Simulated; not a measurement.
## Energy ranking of Si2W structures

These are results of DFT PBE, scalar-relativistic, plane waves, PAW, not measurements. All cells share a 420 eV cutoff and Γ-centred k meshes spaced at most about 0.3 Å⁻¹ (about 0.25 or finer for metals, 2π included). No spin polarisation.

Energies over the elements count from the elements' standard structures at the same level, with no fitted energy shifts.

Temperature and zero-point effects are left out. Only the structures computed here compete, so a lower one can exist. For metals, differences of a few meV/atom aren't resolved. These runs have no spin–orbit coupling, which can matter for W.

Invented guesses and database cells were relaxed alike, and ends that match in structure were merged. ΔE counts from the first row. Coordination counts Si atoms around W (those within 1.25 times the shortest such distance or 1.15 times the sum of covalent radii). The ends were matched against large subsets of the Crystallography Open Database and the Materials Project, so a missing match doesn't prove that a structure is unreported.

| # | reached from | type and space group | atoms | Å³/atom | coordination | ΔE (meV/atom) | gap on mesh (eV) | in databases | checks |
| --- | --- | --- | --- | --- | --- | --- | --- | --- | --- |
| 1 | a cell as deposited in COD | I4/mmm (No. 139) | 3 | 13.7 | W 10 | 0 | 0.00 | COD | no imaginary mode at Γ (other wave vectors untested) |
| 2 | a Materials Project cell | P6_222 (No. 180) | 9 | 13.6 | W 10 | 68 | 0.01 | Materials Project | no imaginary mode at Γ (other wave vectors untested) |
| 3 | Fe2P type (P-62m) | Fe2P, P-62m (No. 189) | 9 | 14.9 | W 9 | 458 | 0.00 | no match | - |
| 4 | CaCl2 type (Pnnm) | Pnnm (No. 58) | 6 | 19.5 | W 6 | 758 | 0.00 | no match | - |
| 5 | random cell with space group I4_1md | I4_1md (No. 109) | 6 | 16.5 | W 6 | 816 | 0.00 | no match | - |
| 6 | random cell | anti-fluorite, Fm-3m (No. 225) | 3 | 17.0 | W 8 | 860 | 0.00 | no match | - |
| 7 | cubic Laves (C15) type (Fd-3m) | cubic Laves (C15), Fd-3m (No. 227) | 6 | 13.3 | W 12 | 860 | 0.00 | no match | - |
| 8 | random cell | Cmmm (No. 65) | 3 | 19.8 | W 4 | 1118 | 0.00 | no match | - |
| 9 | random cell | P4/mmm (No. 123) | 6 | 22.2 | W 4 | 1881 | 0.00 | no match | - |

The lowest: Space group I4/mmm (No. 139), tetragonal, a = 3.229 Å, c = 7.867 Å. Around Si lie 5 Si at 2.60–2.64 Å, 5 W at 2.63 Å and 4 Si at 3.23 Å; W is surrounded by 10 Si at 2.63 Å and 4 W at 3.23 Å. Its energy over the elements is −0.34 eV/atom. It is a structure that the Crystallography Open Database (COD) lists.

```cif
data_structure
_symmetry_space_group_name_H-M 'I4/mmm'
_symmetry_Int_Tables_number 139
_cell_length_a 3.2291
_cell_length_b 3.2291
_cell_length_c 7.8669
_cell_angle_alpha 90.000
_cell_angle_beta 90.000
_cell_angle_gamma 90.000
_cell_volume 82.03
loop_
_atom_site_label
_atom_site_type_symbol
_atom_site_symmetry_multiplicity
_atom_site_Wyckoff_symbol
_atom_site_fract_x
_atom_site_fract_y
_atom_site_fract_z
_atom_site_occupancy
Si1 Si 4 e 0.00000 0.00000 0.33457 1
W1 W 2 a 0.00000 0.00000 0.00000 1
```

The second: Space group P6_222 (No. 180), hexagonal, a = 4.614 Å, c = 6.646 Å. Si is surrounded by 5 Si at 2.57–2.69 Å, 5 W at 2.59–2.69 Å and 4 Si at 3.17–3.23 Å; around W lie 10 Si at 2.59–2.69 Å and 4 W at 3.20 Å. Counting Si atoms around W, the first and the second both have W 10. Shaken at random and relaxed again, row 1 came back. Shaken at random and relaxed again, row 2 came back. Cells without such a test can be saddle points.

```
CELL_PARAMETERS angstrom
4.61400 0.00000 0.00000
-2.30700 3.99584 0.00000
0.00000 0.00000 6.64635
ATOMIC_POSITIONS crystal
Si 0.83634 0.67268 0.50000
Si 0.16366 0.83634 0.83333
Si 0.67268 0.83634 0.16667
Si 0.16366 0.32732 0.50000
Si 0.83634 0.16366 0.83333
Si 0.32732 0.16366 0.16667
W 0.00000 0.50000 0.16667
W 0.50000 0.50000 0.83333
W 0.50000 0.00000 0.50000
```

Some types were kept out of the candidates beforehand, so the set may lack a known form.
